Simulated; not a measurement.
The following input was run with an electronic-structure code.

```yaml
crystal:
  lattice:
    - [0.00133038, 3.57835265, 3.606918865]
    - [3.592358595, 0.014153765, 3.59409548]
    - [3.601301705, 3.574472375, 0.005210655]
  atoms:
    - { symbol: K, position: [0.2404126641, 0.2541212285, 0.2588458937] }
    - { symbol: K, position: [0.7429414152, 0.7482992829, 0.7468596942] }
    - { symbol: S, position: [0.0166459207, -0.0024205114, -0.0057028819] }
basis:
  ecutwfc: 420
kpoints:
  mp_grid: { grid: [6, 6, 6] }
hamiltonian:
  xc: pbe
scf:
  occupations: { method: gaussian, width: 0.02 }
output:
  forces: true
  stress: true
  eigenvalues: true
```

Run as
```bash
dft run input.yaml --threads 1 --pin off --max-ram 1331MiB --backend cpu --events-out ev --progress --plain --runs-dir out
```

Level of theory: DFT PBE, scalar-relativistic, plane waves, PAW.

From the run's log, abridged (iterations and final results):

```
SCF iter   1: F=—  HF=-3980.748299 eV  |F-HF|=—  |Δ(HF+E_count)|=         —  Δρ=8.15e-4  dr2=1.26e-3  ethr=1.77e-3  ⟨swp⟩=6.3  Hψ=10544  notcnv=0
SCF iter   2: F=—  HF=-3980.747089 eV  |F-HF|=—  |Δ(HF+E_count)|=   1.21e-3  Δρ=5.70e-4  dr2=4.97e-4  ethr=5.26e-6  ⟨swp⟩=2.0  Hψ=4294  notcnv=0
SCF iter   3: F=—  HF=-3980.746968 eV  |F-HF|=—  |Δ(HF+E_count)|=   1.22e-4  Δρ=1.72e-4  dr2=2.34e-5  ethr=2.07e-6  ⟨swp⟩=2.0  Hψ=2222  notcnv=0
SCF iter   4: F=—  HF=-3980.746995 eV  |F-HF|=—  |Δ(HF+E_count)|=   2.75e-5  Δρ=1.25e-4  dr2=1.99e-5  ethr=9.74e-8  ⟨swp⟩=2.0  Hψ=3036  notcnv=0
SCF iter   5: F=—  HF=-3980.746990 eV  |F-HF|=—  |Δ(HF+E_count)|=   4.71e-6  Δρ=6.06e-5  dr2=4.51e-6  ethr=8.27e-8  ⟨swp⟩=2.0  Hψ=2042  notcnv=0
SCF iter   6: F=—  HF=-3980.746989 eV  |F-HF|=—  |Δ(HF+E_count)|=   1.08e-6  Δρ=2.45e-5  dr2=6.93e-7  ethr=1.88e-8  ⟨swp⟩=2.0  Hψ=2164  notcnv=0
SCF iter   7: F=-3980.746989 eV  HF=-3980.746989 eV  |F-HF|=5.12e-9  |Δ(HF+E_count)|=   1.63e-7  Δρ=2.58e-6  dr2=7.55e-9  ethr=4.17e-10  ⟨swp⟩=3.0  Hψ=7168  notcnv=0
SCF 1 converged in 7 iterations: F = -3980.746989 eV  dr2 = 7.55e-9
SCF converged after 7 iterations
Free energy (F): -3980.746989 eV
Harris-Foulkes:  -3980.746989 eV  (|F-HF|=5.12e-9)
Internal energy: -3980.746989 eV  (E = F + TS)
E sigma→0 (E₀):  -3980.746989 eV
Fermi energy:    4.566479 eV
--- Per-component energies (eV) ---
  E_band       = -209.470773
  E_kinetic    = 618.396147
  E_local      = -1317.497266  (includes V_loc(G=0)·N_el)
  E_nonlocal   = 54.003680
  E_hartree    = 459.317288
  E_xc         = -369.601760
  E_vxc        = -420.066281  (∫ρ·V_xc dr)
  E_paw        = -2164.175371  (= ΣΔE_a)
  E_vpaw       = -62.942378  (= ΣTr[D̂ρ^β])
  E_aug_tail   = -0.000005  (compensation charges beyond the density's cutoff)
  E_ewald      = -1261.189701
  E_smearing   =  0.000000  (= −TS)
--- Forces (eV/Å), atoms counted from 1 ---
  atom   1  K     -0.16401210     0.02316967     0.08327908
  atom   2  K      0.00742297     0.14106646     0.14979116
  atom   3  S      0.15659762    -0.16423828    -0.23307824
--- Stress (GPa, compression-positive) ---
        2.859013      -0.137788      -0.164291
       -0.137788       3.009558      -0.292344
       -0.164291      -0.292344       2.803992
  P = ⅓ Tr σ = 2.8909 GPa (28.909 kbar)
--- Band table (eV; the first three rows and the last of 112) ---
  k-point 0: bands = ["-25.8060", "-25.6857", "-9.4491", "-9.4295", "-9.4226", "-9.1306", "-9.1267", "-9.1197", "-6.4488", "2.9475", "2.9583", "2.9680", "5.8733", "8.7038", "8.7345", "10.9571"]
  k-point 1: bands = ["-25.7976", "-25.6933", "-9.4344", "-9.4179", "-9.4105", "-9.1927", "-9.1523", "-9.1456", "-6.3643", "2.7860", "3.0045", "3.0139", "6.4436", "8.7708", "8.8032", "10.4289"]
  k-point 2: bands = ["-25.7750", "-25.7143", "-9.4355", "-9.3770", "-9.3682", "-9.2923", "-9.2138", "-9.2040", "-6.2109", "2.6191", "3.0954", "3.1121", "7.4652", "8.9814", "9.0314", "9.4958"]
  k-point 111: bands = ["-25.7511", "-25.7375", "-9.4536", "-9.3281", "-9.3091", "-9.2909", "-9.2837", "-9.2701", "-6.1706", "2.5765", "3.1175", "3.1342", "8.1729", "8.7533", "9.1664", "9.2490"]
```

The run converged.

The PBE single point behind this (3 atoms in its input) took 29 s on one thread (processor not recorded). The program was a development build.
